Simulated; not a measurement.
## What moves the pressure of LiPb?

```yaml
crystal:
  lattice:
    - [2.49350, 1.43962, 2.06267]
    - [-2.49350, 1.43962, 2.06267]
    - [0.00000, -2.87925, 2.06267]
  atoms:
    - { symbol: Li, position: [0.50000, 0.50000, 0.50000] }
    - { symbol: Pb, position: [0.00000, 0.00000, 0.00000] }
```

Atoms are numbered in the order listed.

The cell is COD entry 1523130, as deposited and not checked against the literature; nothing was relaxed.

All numbers below come from DFT, PBE, all-electron LAPW, scalar-relativistic.

The runs use a Γ-centred 10×10×10 k mesh, Fermi–Dirac smearing of 0.03 eV, basis error target 1 meV/atom, no spin polarisation.

Spin–orbit coupling is off unless a change turns it on.

In this reference run the pressure is 0.7 GPa (positive in compression). Each change below is made alone, on the same k mesh, with fractional coordinates held unless an atom is moved; x, y and z are the Cartesian axes.

(1) Order the changes by the shift of the pressure, most negative first.
A. functional lda
B. atom 1 (Li) moved by (0.0300, 0.0000, 0.0000) Å
C. volume scaled by 0.97
D. volume scaled by 1.03
E. functional pbesol

Answers

(1) A (-3.3 GPa), E (-1.8 GPa), D (-1.0 GPa), B (0.0 GPa), C (+1.2 GPa).

Time and hardware: 6 timed runs behind this (inputs of 2 atoms) needed 5.6 to 65 s of wall time each (median 17 s), on one thread of AMD EPYC 9R45 (Zen 5) or Intel Xeon Platinum 8259CL (Skylake/Cascade Lake), where recorded. Some hosts were shared, and the program was a development build.
